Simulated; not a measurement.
Runs of the program on FeSb. It takes space group P6_3/mmc (No. 194, hexagonal). Conventional cell: a = 4.060 Å, b = 4.060 Å, c = 5.130 Å, α = 90.00°, β = 90.00°, γ = 120.00°. Sb (site symmetry -6m2) is surrounded by 6 Fe at 2.67 Å. Fe (site symmetry -3m) is surrounded by 2 Fe at 2.56 Å and 6 Sb at 2.67 Å.

```csv
task,level,k mesh,smearing,points for each segment of the path,atoms under strain,mesh quality,gap on the mesh (eV),pressure (GPa),moment (μB)
phonons,LDA,6 × 6 × 4,fermi-dirac 0.05 eV,-,-,not flagged,none,-,2.98
band structure,HSE06,4 × 4 × 3,fermi-dirac 0.05 eV,4,-,coarse,none,11.7,5.95
single point,PBE,8 × 8 × 5,gaussian 0.03 eV,-,-,not flagged,none,(b),3.08
elastic constants,LDA,6 × 6 × 4,fermi-dirac 0.05 eV,-,relaxed,not flagged,none,(a),2.98
```

Alike in all rows: potentials or basis built-in PAW; spin collinear, ferromagnetic start; cell as given; cutoff (eV) 420.

Q: Estimate the missing entries.

A: (a) -12.5; (b) -3.7.

Caveats: some runs use coarse meshes; only a ferromagnetic start was run, and an antiferromagnetic order may lie lower in energy; the PAW data sets come from PBE, with cores solved anew for the run's functional, which leaves a small shift of forces and pressure (some runs); the magnetic or orbital state may not be the lowest (some runs); spin-orbit coupling is left out, which moves the levels of the heavy elements (some runs); the thresholds are loose for stress (some runs); the cell is more than 3 GPa from zero pressure, which shifts response properties (some runs); elastic constants of metals need much finer meshes, so these are rough (some runs).

A k mesh can miss the band edges, and the runs leave out spin-orbit coupling on Sb.

A gap of «none» marks a metal or a gap under the smearing width.

Wall time of the runs: PBE single point (4 atoms), 3.9 s; LDA phonon run, 29 s; LDA elastic-constant run (4 atoms), 31 s; HSE06 band structure (4 atoms), 7.3 min. They ran on 2 threads of AMD EPYC 9R45 (Zen 5) or Intel Xeon Platinum 8488C (Sapphire Rapids). Launch command: `dft run input.yaml --threads 2 --pin off --max-ram 5632MiB --backend cpu --events-out ev --progress --plain --runs-dir out`. Each time covers all that its run computed. The hosts were shared, and the program was a development build.
